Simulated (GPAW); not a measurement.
# Bi (Im-3m) in GPAW: further runs

Aim: see how the results for Bi move with the level of theory and the settings. Levels: PBEsol+D3(BJ), PBEsol+D4. Tasks: relaxation of cell and atoms.

Program: GPAW 26.7.0. These are calculated values, not measurements. Logs are shortened: lines on timing, memory, paths and dates and some standing lists are left out, and cuts for length are marked. The log counts tension as positive stress, the text compression.

**1. The crystal as given**

It takes space group Im-3m (No. 229, cubic). The conventional cell has a = 3.963 Å, b = 3.963 Å, c = 3.963 Å, α = 90.00°, β = 90.00°, γ = 90.00°. Around Bi (site symmetry m-3m) lie 8 Bi at 3.43 Å.

This isn't the form of Bi at room conditions, which is rhombohedral.

**2. Relaxation of cell and atoms, PBEsol+D3(BJ), target pressure 1 GPa, at which the enthalpy is minimised**

The input, run.py:

```python
from ase.calculators.mixing import SumCalculator
from ase.filters import FrechetCellFilter
from ase.io import read, write
from ase.optimize import FIRE
from ase.units import GPa
from dftd3.ase import DFTD3
from gpaw import GPAW, PW, setup_paths

setup_paths.insert(0, '.')

atoms = read('Bi.xyz')

calc = GPAW(mode=PW(600),
            xc='PBEsol',
            kpts={'size': (9, 9, 9), 'gamma': True},
            occupations={'name': 'fermi-dirac', 'width': 0.05},
            nbands=15,
            convergence={'density': 1e-05, 'forces': 0.0001},
            maxiter=150,
            txt='gpaw.txt')
atoms.calc = SumCalculator([calc, DFTD3(method='pbesol', damping='d3bj')])
opt = FIRE(FrechetCellFilter(atoms, scalar_pressure=1 * GPa), trajectory='relax.traj', logfile='-')
done = opt.run(fmax=0.01, steps=40)
calc.write('gs.gpw')
write('result.traj', atoms)
print('Converged:', done)
print('Cell:', atoms.cell.cellpar().round(4))
print('Volume:', round(atoms.get_volume(), 4))
print(atoms.get_scaled_positions().round(5))
```

The input, Bi.xyz:

```xyz
1
Lattice="-1.9814305318 1.9814305318 1.9814305318 1.9814305318 -1.9814305318 1.9814305318 1.9814305318 1.9814305318 -1.9814305318" Properties=species:S:1:pos:R:3 pbc="T T T"
Bi     0.0000000000      0.0000000000      0.0000000000
```

Potentials or basis: PAW data sets generated in the run's folder for this functional, pw.

The run is started by

```
gpaw-setup -f PBEsol Bi
OMP_NUM_THREADS=1 python run.py
```

gpaw.txt:

```text
__  _  _
 | _ |_)|_||  |
 |__||  | ||/\| - 26.7.0

Input parameters:
  mode=PW(ecut=600.0),
  convergence={'density': 1e-05, 'forces': 0.0001},
  kpts=MonkhorstPack(size=(9, 9, 9), gamma=True),
  maxiter=150,
  nbands=15,
  occupations=Occupations(name='fermi-dirac', width=0.05),
  xc=XC(name='PBEsol')

Diagonalizing LCAO Hamiltonian
Converting LCAO to pw mode

       Bi

Atoms  # Å, Bohr magnetons
|   | symbol |        x |        y |        z |    initial magnetic moments |
|---|--------|----------|----------|----------|-----------------------------|
| 0 |     Bi | 0.000000 | 0.000000 | 0.000000 | ( 0.0000,  0.0000,  0.0000) |

Unit cell  # Å
| periodic |         x |         y |         z |  lengths |     angles |
|----------|-----------|-----------|-----------|----------|------------|
|      yes | -1.981431 |  1.981431 |  1.981431 | 3.431938 | 109.471221 |
|      yes |  1.981431 | -1.981431 |  1.981431 | 3.431938 | 109.471221 |
|      yes |  1.981431 |  1.981431 | -1.981431 | 3.431938 | 109.471221 |
[... 216 lines left out ...]
Stress tensor  # eV/Ang^3
|         x |         y |         z |
|-----------|-----------|-----------|
|  0.013000 | -0.000000 | -0.000000 |
| -0.000000 |  0.013000 | -0.000000 |
| -0.000000 | -0.000000 |  0.013000 |

Forces  # eV/Ang
|        x |        y |        z |
|----------|----------|----------|
| -0.00000 | -0.00000 | -0.00000 |  # Bi   0

Interpolating wave functions to new cell

       Bi
[... 225 lines left out ...]
No gap
No difference between direct/indirect transitions

Stress tensor  # eV/Ang^3
|        x |        y |        z |
|----------|----------|----------|
| 0.001140 | 0.000000 | 0.000000 |
| 0.000000 | 0.001140 | 0.000000 |
| 0.000000 | 0.000000 | 0.001140 |

Forces  # eV/Ang
|        x |       y |       z |
|----------|---------|---------|
| -0.00000 | 0.00000 | 0.00000 |  # Bi   0

Interpolating wave functions to new cell

       Bi
[... 229 lines left out ...]
Stress tensor  # eV/Ang^3
|         x |         y |         z |
|-----------|-----------|-----------|
| -0.022405 |  0.000000 |  0.000000 |
|  0.000000 | -0.022405 | -0.000000 |
|  0.000000 | -0.000000 | -0.022405 |

Forces  # eV/Ang
|        x |       y |        z |
|----------|---------|----------|
| -0.00000 | 0.00000 | -0.00000 |  # Bi   0

Interpolating wave functions to new cell

       Bi
[... 229 lines left out ...]
Stress tensor  # eV/Ang^3
|         x |         y |         z |
|-----------|-----------|-----------|
| -0.055902 | -0.000000 | -0.000000 |
| -0.000000 | -0.055902 | -0.000000 |
| -0.000000 | -0.000000 | -0.055902 |

Forces  # eV/Ang
|        x |       y |       z |
|----------|---------|---------|
| -0.00000 | 0.00000 | 0.00000 |  # Bi   0

Interpolating wave functions to new cell

       Bi
[... 227 lines left out ...]
Stress tensor  # eV/Ang^3
|         x |         y |         z |
|-----------|-----------|-----------|
| -0.052786 |  0.000000 | -0.000000 |
|  0.000000 | -0.052786 |  0.000000 |
| -0.000000 |  0.000000 | -0.052786 |

Forces  # eV/Ang
|       x |       y |        z |
|---------|---------|----------|
| 0.00000 | 0.00000 | -0.00000 |  # Bi   0

Interpolating wave functions to new cell

       Bi
[... 228 lines left out ...]
Stress tensor  # eV/Ang^3
|         x |         y |         z |
|-----------|-----------|-----------|
| -0.047076 |  0.000000 |  0.000000 |
|  0.000000 | -0.047076 |  0.000000 |
|  0.000000 |  0.000000 | -0.047076 |

Forces  # eV/Ang
|       x |        y |       z |
|---------|----------|---------|
| 0.00000 | -0.00000 | 0.00000 |  # Bi   0

Interpolating wave functions to new cell

       Bi
[... 228 lines left out ...]
Stress tensor  # eV/Ang^3
|         x |         y |         z |
|-----------|-----------|-----------|
| -0.039688 |  0.000000 |  0.000000 |
|  0.000000 | -0.039688 |  0.000000 |
|  0.000000 |  0.000000 | -0.039688 |

Forces  # eV/Ang
|       x |       y |        z |
|---------|---------|----------|
| 0.00000 | 0.00000 | -0.00000 |  # Bi   0

Interpolating wave functions to new cell

       Bi
[... 228 lines left out ...]
Stress tensor  # eV/Ang^3
|         x |         y |         z |
|-----------|-----------|-----------|
| -0.031690 |  0.000000 |  0.000000 |
|  0.000000 | -0.031690 | -0.000000 |
|  0.000000 | -0.000000 | -0.031690 |

Forces  # eV/Ang
|       x |       y |        z |
|---------|---------|----------|
| 0.00000 | 0.00000 | -0.00000 |  # Bi   0

Interpolating wave functions to new cell

       Bi
[... 228 lines left out ...]
Stress tensor  # eV/Ang^3
|         x |         y |         z |
|-----------|-----------|-----------|
| -0.023998 |  0.000000 |  0.000000 |
|  0.000000 | -0.023998 | -0.000000 |
|  0.000000 | -0.000000 | -0.023998 |

Forces  # eV/Ang
|       x |       y |       z |
|---------|---------|---------|
| 0.00000 | 0.00000 | 0.00000 |  # Bi   0

Interpolating wave functions to new cell

       Bi
[... 175 lines left out ...]
SCF iterations
|iter     | |      energy | eigst |  dens |force |
|---------|-|-------------|-------|-------|------|
|iter:   1| |   -5.007084 | -5.98 |       |      |
|iter:   2| |   -5.007084 | -8.20c| -4.05 |      |
|iter:   3| |   -5.007082c| -7.95c| -4.08 |      |
|iter:   4| |   -5.007082c| -7.50c| -4.74 |      |
|iter:   5| |   -5.007082c| -7.89c| -5.13c|      |
|iter:   6| |   -5.007082c| -8.63c| -5.75c|-27.93c|

Converged in 6 steps
Energy contributions relative to reference atoms: (reference = -584693.896228)
[... 38 lines left out ...]
Stress tensor  # eV/Ang^3
|         x |         y |         z |
|-----------|-----------|-----------|
| -0.024095 |  0.000000 | -0.000000 |
|  0.000000 | -0.024095 |  0.000000 |
| -0.000000 |  0.000000 | -0.024095 |

Forces  # eV/Ang
|        x |        y |       z |
|----------|----------|---------|
| -0.00000 | -0.00000 | 0.00000 |  # Bi   0

Interpolating wave functions to new cell

       Bi
[... 175 lines left out ...]
SCF iterations
|iter     | |      energy | eigst |  dens |force |
|---------|-|-------------|-------|-------|------|
|iter:   1| |   -5.006819 | -5.39 |       |      |
|iter:   2| |   -5.006818 | -7.81c| -3.77 |      |
|iter:   3| |   -5.006814c| -7.36 | -3.80 |      |
|iter:   4| |   -5.006814c| -8.27c| -4.51 |      |
|iter:   5| |   -5.006814c| -7.47c| -4.92 |      |
|iter:   6| |   -5.006814c| -8.02c| -5.66c|      |
|iter:   7| |   -5.006814c| -9.27c| -5.89c|-27.70c|
[... 41 lines left out ...]
Stress tensor  # eV/Ang^3
|         x |         y |         z |
|-----------|-----------|-----------|
| -0.024274 | -0.000000 |  0.000000 |
| -0.000000 | -0.024274 |  0.000000 |
|  0.000000 |  0.000000 | -0.024274 |

Forces  # eV/Ang
|        x |        y |        z |
|----------|----------|----------|
| -0.00000 | -0.00000 | -0.00000 |  # Bi   0

Interpolating wave functions to new cell

       Bi
[... 175 lines left out ...]
SCF iterations
|iter     | |      energy | eigst |  dens |force |
|---------|-|-------------|-------|-------|------|
|iter:   1| |   -5.006432 | -5.05 |       |      |
|iter:   2| |   -5.006430 | -7.48c| -3.60 |      |
|iter:   3| |   -5.006421c| -7.03 | -3.63 |      |
|iter:   4| |   -5.006421c| -7.92c| -4.35 |      |
|iter:   5| |   -5.006422c| -7.70c| -4.77 |      |
|iter:   6| |   -5.006422c| -8.84c| -5.49c|      |
|iter:   7| |   -5.006422c| -9.47c| -5.96c|-27.67c|
[... 41 lines left out ...]
Stress tensor  # eV/Ang^3
|         x |         y |         z |
|-----------|-----------|-----------|
| -0.024542 |  0.000000 |  0.000000 |
|  0.000000 | -0.024542 |  0.000000 |
|  0.000000 |  0.000000 | -0.024542 |

Forces  # eV/Ang
|       x |        y |       z |
|---------|----------|---------|
| 0.00000 | -0.00000 | 0.00000 |  # Bi   0

Interpolating wave functions to new cell

       Bi
[... 226 lines left out ...]
Stress tensor  # eV/Ang^3
|         x |         y |         z |
|-----------|-----------|-----------|
| -0.024890 |  0.000000 |  0.000000 |
|  0.000000 | -0.024890 |  0.000000 |
|  0.000000 |  0.000000 | -0.024890 |

Forces  # eV/Ang
|        x |        y |        z |
|----------|----------|----------|
| -0.00000 | -0.00000 | -0.00000 |  # Bi   0

Interpolating wave functions to new cell

       Bi
[... 226 lines left out ...]
Stress tensor  # eV/Ang^3
|         x |         y |         z |
|-----------|-----------|-----------|
| -0.025312 |  0.000000 |  0.000000 |
|  0.000000 | -0.025312 |  0.000000 |
|  0.000000 |  0.000000 | -0.025312 |

Forces  # eV/Ang
|       x |       y |       z |
|---------|---------|---------|
| 0.00000 | 0.00000 | 0.00000 |  # Bi   0

Interpolating wave functions to new cell

       Bi
[... 226 lines left out ...]
Stress tensor  # eV/Ang^3
|         x |         y |         z |
|-----------|-----------|-----------|
| -0.025799 |  0.000000 |  0.000000 |
|  0.000000 | -0.025799 | -0.000000 |
|  0.000000 | -0.000000 | -0.025799 |

Forces  # eV/Ang
|       x |       y |       z |
|---------|---------|---------|
| 0.00000 | 0.00000 | 0.00000 |  # Bi   0

Interpolating wave functions to new cell

       Bi
[... 226 lines left out ...]
Stress tensor  # eV/Ang^3
|         x |         y |         z |
|-----------|-----------|-----------|
| -0.026341 |  0.000000 |  0.000000 |
|  0.000000 | -0.026341 | -0.000000 |
|  0.000000 | -0.000000 | -0.026341 |

Forces  # eV/Ang
|       x |        y |       z |
|---------|----------|---------|
| 0.00000 | -0.00000 | 0.00000 |  # Bi   0

Interpolating wave functions to new cell

       Bi
[... 226 lines left out ...]
Stress tensor  # eV/Ang^3
|         x |         y |         z |
|-----------|-----------|-----------|
| -0.026990 | -0.000000 |  0.000000 |
| -0.000000 | -0.026990 |  0.000000 |
|  0.000000 |  0.000000 | -0.026990 |

Forces  # eV/Ang
|       x |        y |        z |
|---------|----------|----------|
| 0.00000 | -0.00000 | -0.00000 |  # Bi   0

Interpolating wave functions to new cell

       Bi
[... 226 lines left out ...]
Stress tensor  # eV/Ang^3
|         x |         y |         z |
|-----------|-----------|-----------|
| -0.027748 |  0.000000 |  0.000000 |
|  0.000000 | -0.027748 | -0.000000 |
|  0.000000 | -0.000000 | -0.027748 |

Forces  # eV/Ang
|        x |       y |       z |
|----------|---------|---------|
| -0.00000 | 0.00000 | 0.00000 |  # Bi   0

# Writing to gs.gpw (mode='')
```

It took 2 min on 1 thread of Arm Neoverse V1, shared host; peak memory 0.25 GiB.

What came out:

```yaml
Free_energy: -5.5873 eV
Relaxed_volume: 28.04 Å³/atom
Relaxed_cell: a = 3.315 Å, b = 3.315 Å, c = 3.315 Å, α = 109.47°, β = 109.47°, γ = 109.47°
Space_group_after_relaxing_to_0.05_Å: Im-3m (No. 229)
Energy_change_on_relaxing_the_enthalpy_is_what_falls: -42.2 meV/atom
Ionic_steps: 18
Pressure_after_relaxing: 0.9 GPa
Band_gap_on_the_k_mesh: none (metal or under the smearing width)
Dispersion_energy_per_atom: -0.583 eV
```

Step by step:
```csv
step,energy change (eV),largest force (eV/Å),pressure (GPa),volume (Å³)
1,0.0000,0.0000,-4.92,31.12
2,-0.0266,0.0000,-3.23,30.06
3,-0.0432,0.0000,0.17,28.36
4,-0.0174,0.0000,5.09,26.64
5,-0.0215,0.0000,4.62,26.77
6,-0.0282,0.0000,3.78,27.03
7,-0.0352,0.0000,2.69,27.39
8,-0.0406,0.0000,1.52,27.81
9,-0.0430,0.0000,0.40,28.26
10,-0.0430,0.0000,0.41,28.25
11,-0.0430,0.0000,0.44,28.24
12,-0.0430,0.0000,0.48,28.23
13,-0.0429,0.0000,0.53,28.21
14,-0.0428,0.0000,0.59,28.18
15,-0.0427,0.0000,0.66,28.15
16,-0.0426,0.0000,0.74,28.12
17,-0.0424,0.0000,0.84,28.08
18,-0.0422,0.0000,0.95,28.04
```

Final structure:
```cif
data_structure
_symmetry_space_group_name_H-M 'P 1'
_symmetry_Int_Tables_number 1
_cell_length_a 3.3147
_cell_length_b 3.3147
_cell_length_c 3.3147
_cell_angle_alpha 109.471
_cell_angle_beta 109.471
_cell_angle_gamma 109.471
_cell_volume 28.04
loop_
_atom_site_label
_atom_site_type_symbol
_atom_site_fract_x
_atom_site_fract_y
_atom_site_fract_z
_atom_site_occupancy
Bi1 Bi 0.00000 0.00000 0.00000 1
```

Caveat: the real-space grid changes only in steps as the cell moves; spin-orbit coupling is left out, which moves the levels of the heavy elements; pairwise dispersion overbinds metals, which lowers pressure and volume.

**3. Relaxation of cell and atoms, PBEsol+D4**

The input, run.py:

```python
from ase import Atoms
from ase.calculators.mixing import SumCalculator
from ase.filters import FrechetCellFilter
from ase.io import write
from ase.optimize import FIRE
from dftd4.ase import DFTD4
from gpaw import GPAW, PW, setup_paths

setup_paths.insert(0, '.')

atoms = Atoms(['Bi'],
              cell=[[-1.9814305318, 1.9814305318, 1.9814305318],
                    [1.9814305318, -1.9814305318, 1.9814305318],
                    [1.9814305318, 1.9814305318, -1.9814305318]],
              scaled_positions=[[0.0, 0.0, 0.0]],
              pbc=True)

calc = GPAW(mode=PW(600),
            xc='PBEsol',
            kpts={'size': (9, 9, 9), 'gamma': True},
            occupations={'name': 'fermi-dirac', 'width': 0.05},
            nbands=15,
            convergence={'density': 1e-05, 'forces': 0.0001},
            maxiter=150,
            txt='gpaw.txt')
atoms.calc = SumCalculator([calc, DFTD4(method='pbesol')])
opt = FIRE(FrechetCellFilter(atoms), trajectory='relax.traj', logfile='-')
done = opt.run(fmax=0.05, steps=100)
calc.write('gs.gpw')
write('result.traj', atoms)
print('Converged:', done)
print('Cell:', atoms.cell.cellpar().round(4))
print('Volume:', round(atoms.get_volume(), 4))
print(atoms.get_scaled_positions().round(5))
```

Potentials or basis: PAW data sets generated in the run's folder for this functional, pw.

The run is started by

```
gpaw-setup -f PBEsol Bi
OMP_NUM_THREADS=1 python run.py
```

It took 70 s on 1 thread of Arm Neoverse V1, shared host; peak memory 0.22 GiB.

The run converged. Its results:

| Property | Result |
| --- | --- |
| Free energy | -5.3651 eV |
| Relaxed volume | 29.13 Å³/atom |
| Relaxed cell | a = 3.357 Å, b = 3.357 Å, c = 3.357 Å, α = 109.47°, β = 109.47°, γ = 109.47° |
| Space group after relaxing (to 0.05 Å) | Im-3m (No. 229) |
| Energy gained by relaxing | 23.8 meV/atom |
| Ionic steps | 9 |
| Pressure after relaxing | -0.1 GPa |
| Band gap on the k mesh | none (metal or under the smearing width) |
| Dispersion energy per atom | -0.340 eV |

The path:
| step | energy change (eV) | largest force (eV/Å) | pressure (GPa) | volume (Å³) |
| --- | --- | --- | --- | --- |
| 1 | 0.0000 | 0.0000 | -3.71 | 31.12 |
| 2 | -0.0130 | 0.0000 | -2.62 | 30.45 |
| 3 | -0.0234 | 0.0000 | -0.56 | 29.36 |
| 4 | -0.0185 | 0.0000 | 2.00 | 28.22 |
| 5 | -0.0194 | 0.0000 | 1.82 | 28.29 |
| 6 | -0.0208 | 0.0000 | 1.47 | 28.43 |
| 7 | -0.0223 | 0.0000 | 1.00 | 28.63 |
| 8 | -0.0235 | 0.0000 | 0.46 | 28.87 |
| 9 | -0.0238 | 0.0000 | -0.10 | 29.13 |

Final structure:
```
Bi
1.0
    -1.93842    1.93842    1.93842
     1.93842   -1.93842    1.93842
     1.93842    1.93842   -1.93842
Bi
1
Direct
  0.00000 0.00000 0.00000
```

Levels at points of the mesh, in eV from the Fermi level:
| k point | band 3 | band 4 | band 5 | band 6 | band 7 | band 8 | band 9 | band 10 | band 11 |
| --- | --- | --- | --- | --- | --- | --- | --- | --- | --- |
| (0.00, 0.00, 0.00) | -23.32 | -23.16 | -23.16 | -14.03 | 5.48 | 5.48 | 5.48 | 10.00 | 10.47 |

Caveat: the real-space grid changes only in steps as the cell moves; spin-orbit coupling is left out, which moves the levels of the heavy elements; pairwise dispersion overbinds metals, which lowers pressure and volume.
